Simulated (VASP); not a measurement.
**LaSb under changes of volume**

One of the cells (33.604 Å³/atom); the others are scaled copies at fixed shape and fractional positions:

```xyz
2
Lattice="0.0000 3.2270 3.2270 3.2270 0.0000 3.2270 3.2270 3.2270 0.0000" Properties=species:S:1:pos:R:3 pbc="T T T"
La    0.0000    0.0000    0.0000
Sb    3.2270    3.2270    3.2270
```

| Quantity | Value |
| --- | --- |
| Program | VASP 6.6.1 |
| Functional | PBEsol |
| Potentials or basis | VASP PAW PBE potentials, release 64 (La, Sb) |
| Cutoff | 520 eV |
| k mesh | 6 × 6 × 6 |
| Occupations | fermi-dirac, width 0.05 eV |
| Spin | no spin polarisation |

```tsv
volume (Å³/atom)	energy over the lowest point (meV/atom)	pressure (GPa)
32.260	10.54	2.5
32.932	2.67	1.2
33.604	0.00	0.0
34.277	?	?
34.949	8.48	-2.1
```

Q: What does the run at 34.277 Å³/atom give?

A: Energy over the lowest point 2.06 meV/atom; pressure -1.1 GPa.

Worked out: A Birch-Murnaghan fit of order 2 (a polynomial in V^(-2/3)) to the other rows has its minimum at 33.63 Å³/atom with B0 = V·E''(V) = 56 GPa. It gives 2.10 meV/atom at 34.277 Å³/atom, against the run's 2.06, and -dE/dV = -1.0 GPa, against -1.1.

Energies are extrapolated to zero smearing.

Caveats: the PAW data sets were made with another functional, which shifts forces and pressure a little.

Time and hardware: 4 timed runs behind this (PBEsol equation of state; inputs of 2 atoms) took 15 to 23 s of wall time each, on one MPI rank of Intel Xeon Platinum 8488C (Sapphire Rapids). Launch command: `mpirun -np 1 vasp_std > vasp.out`. The hosts were shared with other jobs, which can slow a run.
